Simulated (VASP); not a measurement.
Crystal: CaHg.

```
Ca Hg
1.0
     3.75466    0.00000    0.00000
     0.00000    3.75466    0.00000
     0.00000    0.00000    3.75466
Ca Hg
1 1
Cartesian
  0.0000 0.0000 0.0000
  1.8773 1.8773 1.8773
```

The cell comes from a database or a generator and needn't be the stable form of this composition.

Base run:

```yaml
Program: VASP 6.6.1
Functional: BLYP
Potentials_or_basis: VASP PAW PBE potentials, release 64 (Ca_sv, Hg)
Cutoff: 520 eV
k_mesh: 6 × 6 × 6
Occupations: methfessel-paxton, width 0.1 eV
Spin: no spin polarisation
```

Its results: band gap on the k mesh none (metal or under the smearing width); pressure 3.7 GPa.

Q: The run is repeated on the same cell with these changes: functional from BLYP to PBE; further incar settings from ALGO = Normal; EDIFF = 1e-06; NBANDS = 18 to ALGO = Fast; EDIFF = 1e-06; NBANDS = 18. What comes out?

A: Band gap on the k mesh none (metal or under the smearing width); pressure 1.8 GPa.

Caveats: the PAW data sets were made with another functional, which shifts forces and pressure a little (some runs).

Wall time of the runs with 2 atoms in the input: PBE single point, 17 s; BLYP single point, 21 s. They ran on one MPI rank of Intel Xeon Platinum 8259CL (Skylake/Cascade Lake). Launch command: `mpirun -np 1 vasp_std > vasp.out`. Each time covers all that its run computed. The hosts were shared, so the times are rough.
